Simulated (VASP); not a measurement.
Crystal: Cu3Pt.

```
CELL_PARAMETERS angstrom
3.71000 0.00000 0.00000
0.00000 3.71000 0.00000
0.00000 0.00000 3.71000
ATOMIC_POSITIONS crystal
Cu 0.00000 0.50000 0.50000
Cu 0.50000 0.00000 0.50000
Cu 0.50000 0.50000 0.00000
Pt 0.00000 0.00000 0.00000
```

```yaml
Program: VASP 6.6.1
Task: relaxation of cell and atoms
Functional: LDA
Potentials_or_basis: VASP PAW LDA potentials, release 64 (Cu, Pt)
Cutoff: 600 eV
k_mesh: 10 × 10 × 10
Occupations: methfessel-paxton, width 0.1 eV
Spin: no spin polarisation
```

At the start: pressure -11.4 GPa; volume 12.77 Å³/atom.

Question: Where does the relaxation end?

Answer: Over 6 steps the energy falls by 29.5 meV/atom and the volume is 12.00 Å³/atom (-6.0 %); space group Pm-3m (No. 221, to 0.05 Å).

Step by step:
```tsv
step	energy change (eV)	largest force (eV/Å)	pressure (GPa)	volume (Å³)
1	0.0000	0.0000	-11.44	51.06
2	0.0653	0.0000	18.92	44.62
3	-0.1179	0.0000	-0.18	48.02
4	-0.1179	0.0000	0.15	47.96
5	-0.1179	0.0000	-0.29	48.03
6	-0.1179	0.0000	0.04	47.98
```

Final structure:
```xyz
4
Lattice="3.6338 0.0000 0.0000 0.0000 3.6338 0.0000 0.0000 0.0000 3.6338" Properties=species:S:1:pos:R:3 pbc="T T T"
Cu    0.0000    1.8169    1.8169
Cu    1.8169    0.0000    1.8169
Cu    1.8169    1.8169    3.6338
Pt    0.0000    0.0000    3.6338
```

The LDA cell relaxation behind this (4 atoms in its input) needed 3 min (wall time) on one MPI rank of Intel Xeon 6975P-C (Granite Rapids). Command: `mpirun -np 1 vasp_std > vasp.out`. The host was shared with other jobs, which can slow a run.
